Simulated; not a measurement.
# Cu3Au (Auricupride) (Pm-3m): a series of runs

The runs below take Cu3Au (Auricupride) through relaxation of cell and atoms, with LDA, PBEsol, RPBE.

All numbers are computed with an electronic-structure code; they aren't measurements. Logs are shortened: lines on timing, memory, paths and dates and some standing lists are left out, and cuts for length are marked.

## Step 1: The crystal as given

Symmetry: Pm-3m, No. 221, cubic system. The conventional cell has a = 3.740 Å, b = 3.740 Å, c = 3.740 Å, α = 90.00°, β = 90.00°, γ = 90.00°. Around Au (site symmetry m-3m) lie 12 Cu at 2.64 Å. Cu (site symmetry 4/mmm) has 4 Au at 2.64 Å and 8 Cu at 2.64 Å as nearest neighbours.

## Step 2: Relaxation of cell and atoms, LDA

File input.yaml:

```yaml
crystal:
  lattice:
    - [3.74, 0.0, 0.0]
    - [0.0, 3.74, 0.0]
    - [0.0, 0.0, 3.74]
  atoms:
    - { symbol: Au, position: [0.0, 0.0, 0.0] }
    - { symbol: Cu, position: [0.5, 0.5, 0.0] }
    - { symbol: Cu, position: [0.5, 0.0, 0.5] }
    - { symbol: Cu, position: [0.0, 0.5, 0.5] }
hamiltonian:
  xc: lda
  pseudopotentials: { kind: paw }
kpoints:
  mp_grid: { grid: [7, 7, 7] }
scf:
  occupations: { method: fermi_dirac, width: 0.05 }
output:
  forces: true
  stress: true
relax:
  f_tol: 0.01
  max_steps: 40
  cell: { stress_tol: 0.05 }
```

Potentials or basis: built-in PAW.

On the command line:

```sh
$ dft run input.yaml --threads 2 --pin off --max-ram 5632MiB --backend cpu --events-out ev --progress --plain --runs-dir out
```

Standard output:

```text
Warning: RAYON_NUM_THREADS=2 ignored (pool sized by the plan → 2); use --threads N
Engine: dft, x86_64-unknown-linux-gnu
Pseudopotentials: kind: paw
Pseudopotential: Au, paw, valence charge 19, recommended cutoff 420 eV (normal), Au.paw
Pseudopotential: Cu, paw, valence charge 19, recommended cutoff 420 eV (normal), Cu.paw
Functional definition: SPW92
  exchange = slater_x
  correlation = pw_c
Crystal: 4 atoms, lattice volume = 52.314 Å³
Basis set: ecut = 420 eV, 1021 PW (Γ)
Bands: 46, of which v1, the nominal top of the filled ones, is band 38 counted from 1 (37 counted from 0)
Symmetry: 48 space group operations
Space group: Pm-3m (ITA 221), of the structure as read, at distance tolerance 3.7e-5 Å
k-points: 20 of 343
Non-local potential: Au, projectors of the file, l = 0: 3, l = 1: 2, l = 2: 2, l = 3: 1
Non-local potential: Cu, projectors of the file, l = 0: 3, l = 1: 2, l = 2: 3, l = 3: 1
PAW form: soft (Blöchl's): semilocal exchange-correlation on the pseudo side does not see the compensation charge
PAW frozen core: Au, regenerated for the run's functional, and the local potential with it (the file was generated under x = pbe(κ = 0.804, μ = 0.2195149727645171), c = pbe(β = 0.06672455060314922))
PAW frozen core: Cu, regenerated for the run's functional, and the local potential with it (the file was generated under x = pbe(κ = 0.804, μ = 0.2195149727645171), c = pbe(β = 0.06672455060314922))
PAW one-centre angular grid: Au, 590 points (default); XC on 64 Gauss nodes
PAW one-centre angular grid: Cu, 590 points (default); XC on 64 Gauss nodes
Initial density: superposition of atomic densities (neutral atoms: chi_scale 0, normalization atom), corrected by the library's trained network
Initial wavefunctions: pseudopotential atomic-orbital guess
Functional: x = slater, c = lda
SCF iter   1: F=—  HF=-32532.226385 eV  |F-HF|=—  |Δ(HF+E_count)|=         —  Δρ=2.14e-2  dr2=1.14e-1  ethr=1.77e-3  ⟨swp⟩=5.9  Hψ=3054  notcnv=0  defer=5
preconditioner: auto → Resta (q_TF=auto, 2.904 Å⁻¹)  ε∞=11.4  [insulator: Δε(μ)=0.229 eV  Ē_g=10.542 eV  σ=0.050 eV  W_gap=0.55  n_scr=18 (ndim 8)  ℏωp=34.1 eV  f_vac=0.000  D(μ)=1.77/eV (n_scr^D=18)  ε∞_Penn≈11.4]
SCF iter   2: F=—  HF=-32532.201102 eV  |F-HF|=—  |Δ(HF+E_count)|=   2.53e-2  Δρ=2.60e-3  dr2=1.92e-3  ethr=1.50e-4  ⟨swp⟩=2.0  Hψ=1510  notcnv=0  defer=49
preconditioner: auto → Kerker (q_TF=auto, 2.904 Å⁻¹)  [metal: Δε(μ)=0.058 eV  Ē_g=10.605 eV  σ=0.050 eV  W_gap=0.28  n_scr=18 (ndim 8)  ℏωp=34.1 eV  f_vac=0.000  D(μ)=1.75/eV (n_scr^D=18)]
SCF iter   3: F=—  HF=-32532.200062 eV  |F-HF|=—  |Δ(HF+E_count)|=   1.04e-3  Δρ=2.42e-3  dr2=1.40e-3  ethr=2.53e-6  ⟨swp⟩=2.0  Hψ=1390  notcnv=0  defer=49
SCF iter   4: F=—  HF=-32532.199620 eV  |F-HF|=—  |Δ(HF+E_count)|=   4.42e-4  Δρ=9.36e-4  dr2=2.24e-4  ethr=1.84e-6  ⟨swp⟩=1.1  Hψ=893  notcnv=0  defer=49
SCF iter   5: F=—  HF=-32532.199562 eV  |F-HF|=—  |Δ(HF+E_count)|=   5.80e-5  Δρ=2.32e-4  dr2=1.79e-5  ethr=2.95e-7  ⟨swp⟩=2.1  Hψ=1044  notcnv=0  defer=49
SCF iter   6: F=—  HF=-32532.199574 eV  |F-HF|=—  |Δ(HF+E_count)|=   1.18e-5  Δρ=5.64e-5  dr2=1.48e-6  ethr=2.36e-8  ⟨swp⟩=2.0  Hψ=1101  notcnv=0  defer=49
SCF iter   7: F=—  HF=-32532.199574 eV  |F-HF|=—  |Δ(HF+E_count)|=   4.35e-7  Δρ=1.13e-5  dr2=1.41e-7  ethr=1.94e-9  ⟨swp⟩=2.0  Hψ=1100  notcnv=0  defer=49
SCF iter   8: F=-32532.199574 eV  HF=-32532.199574 eV  |F-HF|=7.69e-9  |Δ(HF+E_count)|=   4.13e-8  Δρ=3.74e-6  dr2=8.27e-9  ethr=1.32e-10  ⟨swp⟩=4.0  Hψ=2907  notcnv=0
SCF 1 converged in 8 iterations: F = -32532.199574 eV  dr2 = 8.27e-9
relax step   1: F+E_penalty+E_count = -32532.19957369 eV  Δ(F+E_penalty+E_count) = +0.000e0 eV  max|allowed force component| = 4.967e-28 eV/Å  Δτ_max = 0.0000 Å  P = -9.247 GPa  Ω = 52.314 Å³  (8 SCF iters, dr2 threshold 1.00e-7 eV, accepted)
Crystal: 4 atoms, lattice volume = 49.689 Å³
Basis set: ecut = 420 eV, 949 PW (Γ)
Initial density: handed on by an earlier stage of this run
Initial wavefunctions: those handed on with the density
iter 1 solved again at ethr=8.35e-5 eV; its pass at ethr=3.10e-3 eV (dr2=6.34e-2 eV) is discarded
SCF iter   1: F=—  HF=-32532.306197 eV  |F-HF|=—  |Δ(HF+E_count)|=         —  Δρ=1.22e-2  dr2=6.44e-2  ethr=8.35e-5  ⟨swp⟩=1.7  Hψ=3991  notcnv=0
preconditioner: auto → Kerker (q_TF=auto, 2.929 Å⁻¹)  [metal: Δε(μ)=0.075 eV  Ē_g=10.936 eV  σ=0.050 eV  W_gap=0.32  n_scr=18 (ndim 8)  ℏωp=34.9 eV  f_vac=0.000  D(μ)=1.52/eV (n_scr^D=6)]
SCF iter   2: F=—  HF=-32532.292977 eV  |F-HF|=—  |Δ(HF+E_count)|=   1.32e-2  Δρ=4.48e-3  dr2=1.55e-2  ethr=8.35e-5  ⟨swp⟩=2.6  Hψ=1479  notcnv=0
SCF iter   3: F=—  HF=-32532.288831 eV  |F-HF|=—  |Δ(HF+E_count)|=   4.15e-3  Δρ=2.34e-3  dr2=3.05e-3  ethr=2.04e-5  ⟨swp⟩=2.9  Hψ=1389  notcnv=0
SCF iter   4: F=—  HF=-32532.288112 eV  |F-HF|=—  |Δ(HF+E_count)|=   7.19e-4  Δρ=9.23e-4  dr2=5.45e-4  ethr=4.01e-6  ⟨swp⟩=2.1  Hψ=1243  notcnv=0
SCF iter   5: F=—  HF=-32532.287982 eV  |F-HF|=—  |Δ(HF+E_count)|=   1.30e-4  Δρ=2.07e-4  dr2=4.52e-5  ethr=7.18e-7  ⟨swp⟩=1.9  Hψ=1246  notcnv=0
SCF iter   6: F=—  HF=-32532.287969 eV  |F-HF|=—  |Δ(HF+E_count)|=   1.29e-5  Δρ=7.66e-5  dr2=5.40e-6  ethr=5.94e-8  ⟨swp⟩=2.0  Hψ=1252  notcnv=0
SCF iter   7: F=—  HF=-32532.287968 eV  |F-HF|=—  |Δ(HF+E_count)|=   1.22e-6  Δρ=2.34e-5  dr2=4.09e-7  ethr=7.11e-9  ⟨swp⟩=2.0  Hψ=1289  notcnv=0
SCF iter   8: F=-32532.287968 eV  HF=-32532.287968 eV  |F-HF|=1.47e-8  |Δ(HF+E_count)|=   7.24e-8  Δρ=7.31e-6  dr2=2.81e-8  ethr=5.26e-10  ⟨swp⟩=4.0  Hψ=2903  notcnv=0
[... 13 lines left out ...]
Crystal: 4 atoms, lattice volume = 49.447 Å³
iter 1 solved again at ethr=1.16e-8 eV; its pass at ethr=3.10e-3 eV (dr2=8.81e-6 eV) is discarded
SCF iter   1: F=—  HF=-32532.288798 eV  |F-HF|=—  |Δ(HF+E_count)|=         —  Δρ=1.47e-4  dr2=9.17e-6  ethr=1.16e-8  ⟨swp⟩=2.0  Hψ=3537  notcnv=0
preconditioner: auto → Kerker (q_TF=auto, 2.931 Å⁻¹)  [metal: Δε(μ)=0.013 eV  Ē_g=11.096 eV  σ=0.050 eV  W_gap=0.06  n_scr=18 (ndim 8)  ℏωp=35.0 eV  f_vac=0.000  D(μ)=1.66/eV (n_scr^D=18)]
SCF iter   2: F=—  HF=-32532.288796 eV  |F-HF|=—  |Δ(HF+E_count)|=   1.94e-6  Δρ=5.35e-5  dr2=2.06e-6  ethr=1.16e-8  ⟨swp⟩=2.5  Hψ=1286  notcnv=0
SCF iter   3: F=—  HF=-32532.288796 eV  |F-HF|=—  |Δ(HF+E_count)|=   5.14e-7  Δρ=2.69e-5  dr2=4.09e-7  ethr=2.71e-9  ⟨swp⟩=2.5  Hψ=1366  notcnv=0
SCF iter   4: F=—  HF=-32532.288796 eV  |F-HF|=—  |Δ(HF+E_count)|=   8.83e-8  Δρ=1.08e-5  dr2=6.22e-8  ethr=5.38e-10  ⟨swp⟩=2.1  Hψ=1275  notcnv=0
iter 5 did not close the SCF: its close was put off for the readings that it lacked (scf_convergence_deferred on its scf_iter line)
SCF iter   5: F=-32532.288796 eV  HF=-32532.288796 eV  |F-HF|=3.40e-9  |Δ(HF+E_count)|=   1.48e-8  Δρ=2.10e-6  dr2=4.16e-9  ethr=8.19e-11  ⟨swp⟩=2.0  Hψ=1153  notcnv=0
SCF iter   6: F=-32532.288796 eV  HF=-32532.288796 eV  |F-HF|=5.60e-10  |Δ(HF+E_count)|=  3.27e-10  Δρ=8.29e-7  dr2=6.73e-10  ethr=5.48e-12  ⟨swp⟩=2.0  Hψ=2688  notcnv=0
SCF 4 converged in 6 iterations: F = -32532.288796 eV  dr2 = 6.73e-10
relax step   4: F+E_penalty+E_count = -32532.28879582 eV  Δ(F+E_penalty+E_count) = +5.406e-6 eV  max|allowed force component| = 4.033e-29 eV/Å  Δτ_max = 0.0000 Å  P = -0.001 GPa  Ω = 49.447 Å³  energy of the carried Pulay correction = +1.513e-3 eV  (6 SCF iters, dr2 threshold 3.57e-8 eV, accepted)
Initial wavefunctions: pseudopotential atomic-orbital guess (no wavefunctions were taken with the density)
iter 1 solved again at ethr=7.13e-9 eV; its pass at ethr=3.10e-3 eV (dr2=5.42e-6 eV) is discarded
SCF iter   1: F=—  HF=-32532.287209 eV  |F-HF|=—  |Δ(HF+E_count)|=         —  Δρ=1.50e-4  dr2=1.40e-6  ethr=7.13e-9  ⟨swp⟩=3.5  Hψ=5861  notcnv=0
SCF iter   2: F=—  HF=-32532.287208 eV  |F-HF|=—  |Δ(HF+E_count)|=   8.66e-8  Δρ=7.38e-5  dr2=4.19e-7  ethr=1.84e-9  ⟨swp⟩=3.0  Hψ=1712  notcnv=0
SCF iter   3: F=—  HF=-32532.287208 eV  |F-HF|=—  |Δ(HF+E_count)|=   2.98e-9  Δρ=2.45e-5  dr2=3.97e-8  ethr=5.52e-10  ⟨swp⟩=2.0  Hψ=1620  notcnv=0
SCF iter   4: F=—  HF=-32532.287208 eV  |F-HF|=—  |Δ(HF+E_count)|=   1.08e-8  Δρ=2.61e-6  dr2=3.18e-9  ethr=5.22e-11  ⟨swp⟩=2.1  Hψ=1495  notcnv=0
SCF iter   5: F=—  HF=-32532.287208 eV  |F-HF|=—  |Δ(HF+E_count)|=  6.55e-11  Δρ=5.19e-7  dr2=7.58e-11  ethr=4.18e-12  ⟨swp⟩=2.1  Hψ=1246  notcnv=0
SCF iter   6: F=-32532.287208 eV  HF=-32532.287208 eV  |F-HF|=7.28e-12  |Δ(HF+E_count)|=  8.37e-11  Δρ=2.86e-7  dr2=1.84e-11  ethr=1.00e-12  ⟨swp⟩=4.0  Hψ=3242  notcnv=0
SCF 5 converged in 6 iterations: F = -32532.287208 eV  dr2 = 1.84e-11
relax step   5: F+E_penalty+E_count = -32532.28720842 eV  Δ(F+E_penalty+E_count) = +1.587e-3 eV  max|allowed force component| = 2.680e-29 eV/Å  Δτ_max = 0.0000 Å  P = +0.009 GPa  Ω = 49.447 Å³  stress off target by 9.16e-3 GPa  SCF on the basis re-selected at this cell (its energy is not comparable with the rows above)  (6 SCF iters)
basis re-selected at this cell: Δ(F+E_penalty+E_count) = +1.587e-3 eV, ΔP = +0.010 GPa vs the last step (what re-selecting the basis moved, of the pressure what is left beyond the Pulay correction that the steps carried, after the strain that the cell walked since its last selection, with what the two solves' SCF thresholds leave and, on support functions, any second-order correction that the steps lacked; it is no measure of the basis error at this ecutwfc). This SCF's stress stands 9.16e-3 GPa from its target on what of the cell is left free (relax.cell.stress_tol is 5.00e-2 GPa) and its largest allowed force component is 2.68e-29 eV/Å (relax.f_tol is 1.00e-2 eV/Å): within both
SCF converged after 6 iterations
Free energy (F): -32532.287208 eV
Harris-Foulkes:  -32532.287208 eV  (|F-HF|=7.28e-12)
Internal energy: -32532.274665 eV  (E = F + TS)
E sigma→0 (E₀):  -32532.280937 eV
Entropy (-TS):   -0.012543 eV (-3.136 meV/atom)
Fermi energy:    19.104911 eV
--- Per-component energies (eV) ---
  E_band       = -1185.529501
  E_kinetic    = 1509.998094
  E_local      = -13635.535978  (includes V_loc(G=0)·N_el)
  E_nonlocal   = 1267.578490
  E_hartree    = 6013.572129
  E_xc         = -496.436428
  E_vxc        = -624.859846  (∫ρ·V_xc dr)
  E_paw        = -14206.557236  (= ΣΔE_a)
  E_vpaw       = -1729.855791  (= ΣTr[D̂ρ^β])
  E_aug_tail   = 0.001878  (compensation charges beyond the density's cutoff)
  E_ewald      = -12986.767313
  E_core_change = 1.871698  (= ΣΔE_core)
  E_smearing   = -0.012543  (= −TS)
  E_closure    = -0.000000  (closes the sum)
  Σ components = -32532.287208   (vs F -32532.287208, Δ=0.00e0)
--- Forces (eV/Å), atoms counted from 1 ---
  atom   1  Au    -0.00000000     0.00000000    -0.00000000
  atom   2  Cu     0.00000000     0.00000000     0.00000000
  atom   3  Cu    -0.00000000    -0.00000000    -0.00000000
  atom   4  Cu     0.00000000    -0.00000000     0.00000000
  max |Σ_I F_I| component: 2.74e-29 eV/Å
--- Stress (GPa, compression-positive) ---
        0.009160       0.000000      -0.000000
        0.000000       0.009160       0.000000
       -0.000000       0.000000       0.009160
  P = ⅓ Tr σ = 0.0092 GPa (0.092 kbar)
--- Relaxed structure (4 steps of the walk, 4 accepted, 1 SCFs on fresh bases) ---
  F+E_penalty+E_count = -32532.28720842 eV   max|allowed force component| = 2.680e-29 eV/Å   (the final SCF, on the basis selected at the relaxed cell)
  cell:  # Å, volume = 49.4473 Å³
    - [3.6704069074966457, -3.821767233393421e-34, -7.7037197775489426e-34]
    - [-5.105720529651578e-34, 3.6704069074966457, 1.2839532962581572e-34]
    - [-8.987673073807101e-34, 1.2839532962581572e-34, 3.6704069074966457]
  atoms:
    - { symbol: Au, position: [-1.6306893468501077e-34, -2.57477265292499e-35, -4.8786293460506334e-49] }
    - { symbol: Cu, position: [0.5, 0.5, 3.4330302038974e-35] }
    - { symbol: Cu, position: [0.5, -4.291287754869325e-35, 0.5] }
    - { symbol: Cu, position: [9.440833060718764e-35, 0.5, 0.5] }
```

It took 3.5 s on 2 threads of Intel Xeon 6975P-C (Granite Rapids), shared host; peak memory 0.42 GiB.

Results:

| Quantity | Value |
| --- | --- |
| Free energy | -32532.2872 eV |
| Relaxed volume | 12.36 Å³/atom |
| Relaxed cell | a = 3.670 Å, b = 3.670 Å, c = 3.670 Å, α = 90.00°, β = 90.00°, γ = 90.00° |
| Space group after relaxing (to 0.05 Å) | Pm-3m (No. 221) |
| Energy gained by relaxing | 21.9 meV/atom |
| Ionic steps | 5 |
| Pressure after relaxing | 0.0 GPa |

The path:
```
step  energy change (eV)  largest force (eV/Å)  volume (Å³)
   1              0.0000                0.0000        52.31
   2             -0.0884                0.0000        49.69
   3             -0.0892                0.0000        49.42
   4             -0.0892                0.0000        49.45
   5             -0.0876                0.0000        49.45
```

Final structure:
```
CELL_PARAMETERS angstrom
3.67041 0.00000 0.00000
0.00000 3.67041 0.00000
0.00000 0.00000 3.67041
ATOMIC_POSITIONS crystal
Au 0.00000 0.00000 0.00000
Cu 0.50000 0.50000 0.00000
Cu 0.50000 0.00000 0.50000
Cu 0.00000 0.50000 0.50000
```

Caveat: the plane-wave basis is chosen anew once the cell has moved, so the energies of steps on either side of that aren't comparable; the PAW data sets come from PBE, with cores solved anew for the run's functional, which leaves a small shift of forces and pressure.

[end of part 1 of 2]
